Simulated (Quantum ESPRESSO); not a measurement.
# WN2 (P-6m2) in Quantum ESPRESSO: equation of state

How stiff is WN2 in PBE, and what volume does it want? The cell is scaled to several volumes.

Everything below comes from runs of Quantum ESPRESSO 7.5. Logs are shortened: lines on timing, memory, paths and dates and some standing lists are left out, and cuts for length are marked.

### 1 The crystal as given

It takes space group P-6m2 (No. 187, hexagonal). Conventional cell: a = 2.916 Å, b = 2.916 Å, c = 3.901 Å, α = 90.00°, β = 90.00°, γ = 120.00°. W (site symmetry -6m2) is surrounded by 6 N at 2.09 Å. N (site symmetry 3m) is surrounded by 1 N at 1.42 Å.

The cell comes from a database or a generator and needn't be the stable form of this composition.

### 2 Single point, PBE, 9.00 Å³/atom

File pw.in:

```
&CONTROL
  calculation = 'scf'
  prefix = 'pwscf'
  outdir = './tmp'
  pseudo_dir = './pseudo'
  tprnfor = .true.
  tstress = .true.
  disk_io = 'nowf'
/
&SYSTEM
  ibrav = 0
  nat = 3
  ntyp = 2
  ecutwfc = 60
  ecutrho = 480
  nbnd = 19
  occupations = 'smearing'
  smearing = 'fd'
  degauss = 0.00367493
/
&ELECTRONS
  conv_thr = 6d-10
  electron_maxstep = 120
  mixing_beta = 0.5
/
ATOMIC_SPECIES
W    183.8400 W_pbe_v1.2.uspp.F.UPF
N     14.0070 N.pbe-n-radius_5.UPF
CELL_PARAMETERS angstrom
   2.8568764101    0.0000000000    0.0000000000
  -1.4284382050    2.4741275465    0.0000000000
   0.0000000000    0.0000000000    3.8214719205
ATOMIC_POSITIONS crystal
W      0.6666666667    0.3333333333    0.5000000000
N      0.0000000000    0.0000000000    0.1817509600
N      0.0000000000    0.0000000000    0.8182490400
K_POINTS automatic
10 10 7 0 0 0
```

Potentials or basis: SSSP 1.3 efficiency PBE.

On the command line:

```sh
OMP_NUM_THREADS=1 pw.x -in pw.in > pw.out
```

pw.out:

```text
This program is part of the open-source Quantum ESPRESSO suite
     for quantum simulation of materials; please cite
[... 9 lines left out ...]
     --------------------
     sticks:   dense  smooth     PW     G-vecs:    dense   smooth      PW
     Sum         955     475    151                32397    11381    1921

     Using Slab Decomposition

     bravais-lattice index     =            0
     lattice parameter (alat)  =       5.3987  a.u.
     unit-cell volume          =     182.2808 (a.u.)^3
     number of atoms/cell      =            3
     number of atomic types    =            2
     number of electrons       =        24.00
     number of Kohn-Sham states=           19
     kinetic-energy cutoff     =      60.0000  Ry
     charge density cutoff     =     480.0000  Ry
     scf convergence threshold =      6.0E-10
     mixing beta               =       0.5000
     number of iterations used =            8  plain     mixing
     Exchange-correlation= PBE
                           (   1   4   3   4   0   0   0)

     celldm(1)=   5.398714  celldm(2)=   0.000000  celldm(3)=   0.000000
     celldm(4)=   0.000000  celldm(5)=   0.000000  celldm(6)=   0.000000

     crystal axes: (cart. coord. in units of alat)
               a(1) = (   1.000000   0.000000   0.000000 )
               a(2) = (  -0.500000   0.866025   0.000000 )
               a(3) = (   0.000000   0.000000   1.337640 )

     reciprocal axes: (cart. coord. in units 2 pi/alat)
               b(1) = (  1.000000  0.577350 -0.000000 )
               b(2) = (  0.000000  1.154701  0.000000 )
               b(3) = (  0.000000 -0.000000  0.747585 )

     PseudoPot. # 1 for W  read from file:
     W_pbe_v1.2.uspp.F.UPF
     Pseudo is Ultrasoft + core correction, Zval = 14.0
     Generated by new atomic code, or converted to UPF format
     Using radial grid of  923 points,  8 beta functions with:
                l(1) =   0
                l(2) =   0
                l(3) =   0
                l(4) =   1
                l(5) =   1
                l(6) =   2
                l(7) =   2
                l(8) =   3
     Q(r) pseudized with  6 coefficients,  rinner =    1.350   1.350   1.350
                                                       1.350   1.350   1.350
                                                       1.350

     PseudoPot. # 2 for N  read from file:
     N.pbe-n-radius_5.UPF
     Pseudo is Ultrasoft + core correction, Zval =  5.0
     Generated using "atomic" code by A. Dal Corso  v.5.1
     Using radial grid of 1085 points,  4 beta functions with:
                l(1) =   0
                l(2) =   0
                l(3) =   1
                l(4) =   1
     Q(r) pseudized with 0 coefficients

     atomic species   valence    mass     pseudopotential
     W                14.00   183.84000     W ( 1.00)
     N                 5.00    14.00700     N ( 1.00)

     12 Sym. Ops. (no inversion) found

   Cartesian axes

     site n.     atom                  positions (alat units)
         1        W      tau(   1) = (   0.5000000   0.2886751   0.6688200  )
         2        N      tau(   2) = (   0.0000000   0.0000000   0.2431173  )
         3        N      tau(   3) = (   0.0000000   0.0000000   1.0945226  )

     number of k points=    56  Fermi-Dirac smearing, width (Ry)=  0.0037
                       cart. coord. in units 2pi/alat
        k(    1) = (   0.0000000   0.0000000   0.0000000), wk =   0.0028571
        k(    2) = (   0.0000000   0.0000000   0.1067979), wk =   0.0057143
        k(    3) = (   0.0000000   0.0000000   0.2135958), wk =   0.0057143
        k(    4) = (   0.0000000   0.0000000   0.3203937), wk =   0.0057143
        k(    5) = (   0.0000000   0.1154701   0.0000000), wk =   0.0171429
        k(    6) = (   0.0000000   0.1154701   0.1067979), wk =   0.0342857
[... 48 lines left out ...]
        k(   55) = (   0.3000000   0.5196152   0.2135958), wk =   0.0342857
        k(   56) = (   0.3000000   0.5196152   0.3203937), wk =   0.0342857

     Dense  grid:    32397 G-vectors     FFT dimensions: (  40,  40,  54)

     Smooth grid:    11381 G-vectors     FFT dimensions: (  27,  27,  36)

     Initial potential from superposition of free atoms

     starting charge      23.8996, renormalised to      24.0000

     negative rho (up, down):  6.361E-02 0.000E+00
     Starting wfcs are   21 randomized atomic wfcs

     Self-consistent Calculation

     iteration #  1     ecut=    60.00 Ry     beta= 0.50
     Davidson diagonalization with overlap
     ethr =  1.00E-02,  avg # of iterations =  3.8

     negative rho (up, down):  6.525E-02 0.000E+00

     total energy              =    -199.40158998 Ry
     estimated scf accuracy    <       0.48631326 Ry

     iteration #  2     ecut=    60.00 Ry     beta= 0.50
     Davidson diagonalization with overlap
     ethr =  2.03E-03,  avg # of iterations =  2.1

     negative rho (up, down):  6.677E-02 0.000E+00

     total energy              =    -199.49951506 Ry
     estimated scf accuracy    <       0.34669543 Ry

     iteration #  3     ecut=    60.00 Ry     beta= 0.50
     Davidson diagonalization with overlap
     ethr =  1.44E-03,  avg # of iterations =  1.1

     negative rho (up, down):  6.788E-02 0.000E+00

     total energy              =    -199.56984683 Ry
     estimated scf accuracy    <       0.00925877 Ry

     iteration #  4     ecut=    60.00 Ry     beta= 0.50
     Davidson diagonalization with overlap
     ethr =  3.86E-05,  avg # of iterations =  3.5
[... 28 lines left out ...]
     negative rho (up, down):  6.849E-02 0.000E+00

     total energy              =    -199.57144349 Ry
     estimated scf accuracy    <       0.00000006 Ry

     iteration #  8     ecut=    60.00 Ry     beta= 0.50
     Davidson diagonalization with overlap
     ethr =  2.35E-10,  avg # of iterations =  2.6

     negative rho (up, down):  6.847E-02 0.000E+00

     total energy              =    -199.57144352 Ry
     estimated scf accuracy    <          6.3E-09 Ry

     iteration #  9     ecut=    60.00 Ry     beta= 0.50
     Davidson diagonalization with overlap
     ethr =  2.64E-11,  avg # of iterations =  3.6

     negative rho (up, down):  6.847E-02 0.000E+00

     End of self-consistent calculation

          k = 0.0000 0.0000 0.0000 (  1421 PWs)   bands (ev):

   -55.5584 -19.8596 -19.5385 -19.5385  -2.2630   7.0963   7.3337  12.6306
    12.6306  16.8740  16.8740  17.8746  20.5628  20.5628  22.8192  23.7015
    23.7015  28.1124  34.1994

          k = 0.0000 0.0000 0.1068 (  1440 PWs)   bands (ev):

   -55.5583 -19.8698 -19.5382 -19.5382  -2.0953   5.4197   9.1494  12.7484
    12.7484  16.4066  16.4066  17.7091  20.9984  20.9984  22.9096  23.6426
    23.6426  27.6897  31.8195

          k = 0.0000 0.0000 0.2136 (  1464 PWs)   bands (ev):

   -55.5581 -19.8927 -19.5373 -19.5373  -1.6559   3.8920  11.1108  13.0918
    13.0918  15.4929  15.4929  17.0559  21.6142  21.6142  23.3150  23.7117
    23.7117  26.8475  29.7615

          k = 0.0000 0.0000 0.3204 (  1434 PWs)   bands (ev):

   -55.5579 -19.9109 -19.5365 -19.5365  -1.1972   2.8904  12.8151  13.5976
    13.5976  14.6409  14.6409  15.9718  21.7971  21.7971  24.0223  24.0223
    24.1056  25.9185  28.5858

          k = 0.0000 0.1155 0.0000 (  1425 PWs)   bands (ev):

   -55.5510 -19.8402 -19.6459 -19.5615  -2.1192   6.9496   7.5535  12.1953
    12.7766  16.6206  16.8257  17.5349  20.6278  20.7196  23.6723  23.7367
    24.0864  28.2385  33.1203
[... 69 lines left out ...]
   -55.4879 -20.4932 -19.7511 -19.6727  -0.8592   5.8266   8.4463  10.2421
    13.7603  15.0737  15.9795  16.5796  22.2666  22.4184  24.8252  26.7748
    28.6537  29.0253  31.0866

          k = 0.0000 0.4619 0.1068 (  1420 PWs)   bands (ev):

   -55.4878 -20.4914 -19.7505 -19.6791  -0.8563   5.5027   9.0626  10.2901
    13.2364  15.5612  15.7547  16.7841  22.3681  22.4951  24.5580  26.3612
    27.6749  29.4000  31.7174

          k = 0.0000 0.4619 0.2136 (  1429 PWs)   bands (ev):

   -55.4876 -20.4874 -19.7491 -19.6936  -0.8527   5.0298  10.0893  10.6652
    12.5954  14.7025  16.7820  17.0749  22.3559  22.7462  24.0728  25.3718
    26.5509  29.8848  32.3424

          k = 0.0000 0.4619 0.3204 (  1431 PWs)   bands (ev):

   -55.4875 -20.4841 -19.7480 -19.7052  -0.8526   4.7673  10.2734  11.9980
    12.2414  13.5906  17.2992  17.4883  22.1658  23.2230  23.5322  24.3007
    26.3275  29.8936  32.3568

          k = 0.0000-0.5774 0.0000 (  1406 PWs)   bands (ev):

   -55.4804 -20.5868 -19.7730 -19.6525  -0.7001   5.7050   8.3614  10.1556
    13.8393  14.9319  15.8560  16.7354  22.5789  22.8769  25.0929  27.0535
    28.3631  29.0625  31.3823

          k = 0.0000-0.5774 0.1068 (  1420 PWs)   bands (ev):

   -55.4803 -20.5849 -19.7724 -19.6585  -0.7216   5.4508   8.9664  10.1604
    13.1988  15.6161  15.7733  16.7495  22.7194  22.9112  24.8601  26.5761
    27.7264  28.6760  32.4080

          k = 0.0000-0.5774 0.2136 (  1418 PWs)   bands (ev):

   -55.4801 -20.5807 -19.7710 -19.6721  -0.7730   5.0937   9.9955  10.4604
    12.4937  14.8867  16.8513  16.9932  23.0276  23.0285  24.3004  25.4794
    26.0063  29.3098  33.2103

          k = 0.0000-0.5774 0.3204 (  1434 PWs)   bands (ev):

   -55.4800 -20.5772 -19.7698 -19.6830  -0.8171   4.9111  10.0476  11.8968
    12.1148  13.7562  17.0163  17.8787  23.2745  23.2810  23.6960  24.4112
    25.0932  29.7107  32.9737

          k = 0.1000 0.1732 0.0000 (  1433 PWs)   bands (ev):

   -55.5376 -19.8281 -19.8049 -19.6106  -1.8577   6.6951   7.9312  11.5500
    13.0077  16.0550  16.8770  17.0349  20.7642  21.1012  23.6841  24.7586
    25.1796  28.4510  31.9911

          k = 0.1000 0.1732 0.1068 (  1431 PWs)   bands (ev):

   -55.5375 -19.8278 -19.8134 -19.6101  -1.7293   5.5899   9.1794  11.7006
    13.0346  15.7341  16.2394  17.3195  21.0990  21.4544  23.4537  24.5697
    25.1530  28.3025  31.9278

          k = 0.1000 0.1732 0.2136 (  1444 PWs)   bands (ev):

   -55.5373 -19.8358 -19.8238 -19.6090  -1.4048   4.3148  10.8410  12.1456
    13.1178  14.8721  15.6527  17.1278  21.7559  22.0958  23.0282  24.2000
    25.3569  28.1282  30.4173

          k = 0.1000 0.1732 0.3204 (  1441 PWs)   bands (ev):

   -55.5371 -19.8509 -19.8234 -19.6082  -1.0917   3.5162  12.0240  12.7537
    13.3697  13.9574  15.2880  16.5457  22.1481  22.5407  22.7996  23.9136
    26.2167  27.7686  28.9053

          k = 0.1000 0.2887 0.0000 (  1427 PWs)   bands (ev):
[... 145 lines left out ...]
   -55.4720 -20.3808 -20.1363 -19.6302  -0.5158   5.7448   9.3526  10.4499
    11.9174  12.8193  17.4407  18.2484  20.7011  24.2915  24.4335  27.6625
    29.4966  30.6366  31.7570

          k = 0.3000 0.5196 0.1068 (  1428 PWs)   bands (ev):

   -55.4720 -20.3790 -20.1352 -19.6359  -0.5625   5.6335   9.7157  10.5644
    11.3198  13.6838  17.4755  17.9047  20.7749  23.3910  24.9368  26.9239
    29.1447  31.0849  32.2198

          k = 0.3000 0.5196 0.2136 (  1433 PWs)   bands (ev):

   -55.4717 -20.3751 -20.1329 -19.6485  -0.6657   5.4389  10.1895  10.5231
    11.6285  14.6325  16.6620  18.1760  20.8535  22.3483  25.0624  25.4667
    28.7385  31.2425  31.9600

          k = 0.3000 0.5196 0.3204 (  1427 PWs)   bands (ev):

   -55.4716 -20.3719 -20.1311 -19.6586  -0.7468   5.3191   9.8141  11.1889
    12.4939  14.6901  15.9766  18.8444  20.6451  21.9053  24.0378  25.1816
    28.5802  30.6117  31.4056

     the Fermi energy is    19.7097 ev

!    total energy              =    -199.57144352 Ry
     estimated scf accuracy    <          3.9E-10 Ry
     smearing contrib. (-TS)   =      -0.00000000 Ry
     internal energy E=F+TS    =    -199.57144352 Ry

     The total energy is F=E-TS. E is the sum of the following terms:
     one-electron contribution =     -18.46739018 Ry
     hartree contribution      =      25.47314593 Ry
     xc contribution           =     -52.40960306 Ry
     ewald contribution        =    -154.16759621 Ry

     convergence has been achieved in   9 iterations

     negative rho (up, down):  6.847E-02 0.000E+00

     Forces acting on atoms (cartesian axes, Ry/au):

     atom    1 type  1   force =    -0.00000000   -0.00000000    0.00000000
     atom    2 type  2   force =    -0.00000000   -0.00000000   -0.01833111
     atom    3 type  2   force =    -0.00000000   -0.00000000    0.01833111

     Total force =     0.025924     Total SCF correction =     0.000053

     Computing stress (Cartesian axis) and pressure

     negative rho (up, down):  6.847E-02 0.000E+00
          total   stress  (Ry/bohr**3)                   (kbar)     P=      306.83
   0.00189570  -0.00000000   0.00000000          278.87       -0.00        0.00
  -0.00000000   0.00189570   0.00000000           -0.00      278.87        0.00
   0.00000000   0.00000000   0.00246606            0.00        0.00      362.77

=------------------------------------------------------------------------------=
   JOB DONE.
=------------------------------------------------------------------------------=
```

Run time: 32 s. Hardware: 1 thread of Arm Neoverse V1, shared host; peak memory 0.28 GiB.

Results:

```yaml
Free_energy: -2715.3078 eV
Pressure: 30.7 GPa
Largest_force: 0.471 eV/Å
Band_gap_on_the_k_mesh: 1.72 eV, indirect (least direct gap 1.80 eV)
```

Caveat: spin-orbit coupling is left out, which moves the levels of the heavy elements; an odd mesh through Γ misses points on the zone boundary, where band edges often lie.

### 3 Single point, PBE, 9.20 Å³/atom

pw.in: that of step 2 with these lines changed.

```diff
@@ -29,5 +29,5 @@
 CELL_PARAMETERS angstrom
-   2.8568764101    0.0000000000    0.0000000000
-  -1.4284382050    2.4741275465    0.0000000000
-   0.0000000000    0.0000000000    3.8214719205
+   2.8769959209    0.0000000000    0.0000000000
+  -1.4384979604    2.4915515540    0.0000000000
+   0.0000000000    0.0000000000    3.8483845813
 ATOMIC_POSITIONS crystal
```

Potentials or basis: SSSP 1.3 efficiency PBE.

On the command line:

```sh
OMP_NUM_THREADS=1 pw.x -in pw.in > pw.out
```

Run time: 31 s. Hardware: 1 thread of Arm Neoverse V1, shared host; peak memory 0.28 GiB.

Results (log left out):

* Free energy: -2715.4010 eV
* Pressure: 20.7 GPa
* Largest force: 0.358 eV/Å
* Band gap on the k mesh: 1.69 eV, indirect (least direct gap 1.72 eV)

Caveat: spin-orbit coupling is left out, which moves the levels of the heavy elements; an odd mesh through Γ misses points on the zone boundary, where band edges often lie.

(Continued in part 2 of 2.)
